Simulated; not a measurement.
## Ni$_{2}$Ge on a mismatched substrate

All numbers below come from DFT r2SCAN, scalar-relativistic, plane waves, PAW. Settings: 500 eV cutoff, 12×12×8 k-mesh, Gaussian smearing of 0.10 eV, no spin polarisation.

The relaxed crystal:

```yaml
crystal:
  lattice:
    - [3.97814, 0.00000, 0.00000]
    - [-1.98907, 3.44517, 0.00000]
    - [0.00000, 0.00000, 5.03738]
  atoms:
    - { symbol: Ni, position: [0.66667, 0.33333, 0.25000] }
    - { symbol: Ni, position: [0.33333, 0.66667, 0.75000] }
    - { symbol: Ni, position: [0.00000, 0.00000, 0.00000] }
    - { symbol: Ni, position: [0.00000, 0.00000, 0.50000] }
    - { symbol: Ge, position: [0.66667, 0.33333, 0.75000] }
    - { symbol: Ge, position: [0.33333, 0.66667, 0.25000] }
```

The a-b plane is strained alike in both directions, as on a substrate, while c and the atoms relax within the symmetry that the strain leaves. Stress is positive in compression; energies are free energies at the smearing used, per atom. In a metal the modulus and the response of c depend on the k mesh and the smearing, and in simple metals such as Al they can be off by tens of per cent.

```
strain (%) c (Å)  σ in plane (GPa)  ΔE (meV/atom)
      -3.0  5.1736             14.48          30.07
      -2.0  5.1226              9.33          13.09
      -1.0  5.0771              4.52           3.21
      +0.0  5.0374              0.01           0.00
      +1.0  5.0027             -4.16           3.03
      +2.0  4.9719             -7.99          11.84
      +3.0  4.9442            -11.45          25.97
```

Question: Get the biaxial modulus twice, from the stresses and from the energies of the innermost pair.

Answer: From stress: M = −Δσ/Δε = (4.52 − (-4.16)) / 0.020 = 434 GPa. Two in-plane directions each store σε/2, so the energy density is Mε²: M = (mean ΔE)/(V ε²) = 3.12 meV / (11.507 Å³ × 0.010²) × 0.16022 GPa Å³/meV = 434 GPa. The two agree.

Question: How well does Mε², with M from the stresses, predict the outermost points?

Answer: 28.1 meV predicted against 30.1 computed at -3.0 %; 28.1 meV predicted against 26.0 computed at +3.0 %. Compression costs more than stretching, the usual sign of bonds that stiffen as they shorten.

Question: How does c respond, and up to what thickness can a film with 1 % or 2 % misfit stay coherent on a thick substrate?

Answer: c answers with ε_c = −0.74 ε. In an isotropic solid that ratio is 2ν/(1 − ν), so ν = r/(2 + r) = 0.27. A film of thickness h stores Mε²h per area, 43.4 mJ/m² per nm at 1 %. The Matthews–Blakeslee balance for pure edge misfit dislocations, h = b/(8πf(1 + ν)) × (ln(h/b) + 1), with b taken as the in-plane vector a = 3.98 Å, solved by iteration, gives 4.2 nm at f = 1 % and 1.4 nm at 2 %. This is an isotropic estimate in which the moduli cancel; the real Burgers vector, glide system, anisotropy and slow kinetics can shift it by a factor of a few, mostly upward.

Both the in-plane stiffness and the response of c weaken steadily from compression to tension. The crystal consists of flat Ni–Ge honeycomb layers with chains of the remaining Ni atoms running along c. Every atom sits on a site fixed by symmetry, so the bonds within the honeycomb must take up the full in-plane strain and can't escape by buckling. Their short-range repulsion grows steeply on compression, while stretching moves them towards the softer part of the bonding curve.

The contraction of c under tension only partly offsets the larger area, so the volume still grows. That contraction also shortens the Ni–Ni contacts along the chains, and repulsion there probably explains why c yields less and less. The smooth curves describe the elasticity of this hexagonal form, but don't show that it is the preferred one: Ni$_{2}$Ge is known in an orthorhombic Co$_{2}$Si-type structure, and a buckling distortion towards it is excluded by the symmetry kept here.

Wall times with 6 atoms in the input, where recorded: r2SCAN single point, 85 s on one thread of AMD EPYC 7R43 (Zen 3); r2SCAN cell relaxation (6 runs), 3.8 to 6.7 min each on one thread of Arm Neoverse V1. Launch command: `dft run input.yaml --threads 1 --pin off --max-ram 2560MiB --backend cpu --events-out ev --progress --plain --runs-dir out`. This isn't a like-for-like benchmark. The hosts were shared, so the times are rough. The program was a development build.
